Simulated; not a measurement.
The system is Cs2O.

```
Cs O
1.0
     2.12800    1.22860    6.33000
    -2.12800    1.22860    6.33000
     0.00000   -2.45720    6.33000
Cs O
2 1
Direct
  0.74400 0.74400 0.74400
  0.25600 0.25600 0.25600
  0.00000 0.00000 0.00000
```

```yaml
Program: an electronic-structure code
Task: single point
Functional: PBE
Potentials_or_basis: built-in PAW
Cutoff: "420 eV (not typed: the program's choice for these potentials)"
k_mesh: 7 × 7 × 7
Occupations: fermi-dirac, width 0.05 eV
Spin: no spin polarisation
```

On this cell: pressure 1.0 GPa; largest force 0.021 eV/Å; band gap on the k mesh 1.18 eV, indirect (least direct gap 1.76 eV).

The same run follows on a disturbed copy (atoms moved at random, drawn with an rms of 0.05 Å):

```xyz
3
Lattice="2.1280 1.2286 6.3300 -2.1280 1.2286 6.3300 0.0000 -2.4572 6.3300" Properties=species:S:1:pos:R:3 pbc="T T T"
Cs    0.0080    0.0135   14.1213
Cs   -0.0202    0.0416    4.8770
O    -0.0256    0.0059    0.0280
```

Question: What changes?

Answer: The energy moves by +1.1 meV/atom; pressure 1.1 GPa; largest force 0.129 eV/Å; band gap on the k mesh 1.15 eV, indirect (least direct gap 1.78 eV).

Forces on the atoms (eV/Å):
```
Cs  -0.034  0.006  0.125
Cs   0.006 -0.031 -0.038
O    0.028  0.026 -0.086
```

Stress tensor (GPa, compression positive):
```
 0.87  0.00 -0.07
 0.00  0.89  0.07
-0.07  0.07  1.57
```

Caveats: odd divisions of the mesh miss points on the zone boundary, where band edges often lie, so the gap on the mesh can be too wide; spin-orbit coupling is left out, which moves the levels of the heavy elements.

A k mesh can miss the band edges.

Of two timed runs behind this (PBE single point; inputs of 3 atoms), the shorter took 3.7 s of wall time and the longer 14 s, on 2 threads of Intel Xeon at 2.7 GHz. Launch command: `dft run input.yaml --threads 2 --pin off --max-ram 5120MiB --backend cpu --events-out ev --progress --plain --runs-dir out`. The hosts were shared, so the times are rough. The program was a development build.
